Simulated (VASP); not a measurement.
A run of VASP 6.6.1 is set up as follows.

The input INCAR:

```
SYSTEM = TiS
  PREC = Accurate
  ENCUT = 520
  EDIFF = 1E-6
  ISMEAR = -1
  SIGMA = 0.02
  LREAL = .FALSE.
  LASPH = .TRUE.
  NELM = 150
  ALGO = Normal
  ISIF = 2
  LWAVE = .FALSE.
  LCHARG = .FALSE.
  ISPIN = 2
  MAGMOM = 0.375 0.375 0 0
  LORBIT = 11
  NUPDOWN = 0.75
  LMAXMIX = 4
  GGA = PE
  NBANDS = 30
```

Contents of KPOINTS:

```
Automatic mesh
0
G
  7 7 3
  0 0 0
```

Contents of POSCAR:

```
TiS
1.0
    3.2999983400      0.0000000000      0.0000000000
   -1.6499991700      2.8578824000      0.0000000000
    0.0000000000      0.0000000000      6.4400000000
Ti S
2 2
Direct
    0.0000000000      0.0000000000      0.0000000000
    0.0000000000      0.0000000000      0.5000000000
    0.3333333300      0.6666666700      0.2500000000
    0.6666666700      0.3333333300      0.7500000000
```

Potentials or basis: VASP PAW PBE potentials, release 64 (Ti_sv, S).

Run with:

```bash
$ cat potpaw_PBE.64/Ti_sv/POTCAR potpaw_PBE.64/S/POTCAR > POTCAR
$ mpirun -np 1 vasp_std > vasp.out
```

**Question.** What does it give for the pressure?

**Answer.** -1.9 GPa.

Stress tensor (GPa, compression positive):
```
-1.71  0.00  0.00
 0.00 -1.71  0.00
 0.00  0.00 -2.34
```

Caveat: the total moment is fixed, so each spin has its own Fermi level.

Run time: the PBE single point behind this (4 atoms in its input) took 68 s on one MPI rank of AMD EPYC 7R13 (Zen 3). The host was shared with other jobs, which can slow a run.
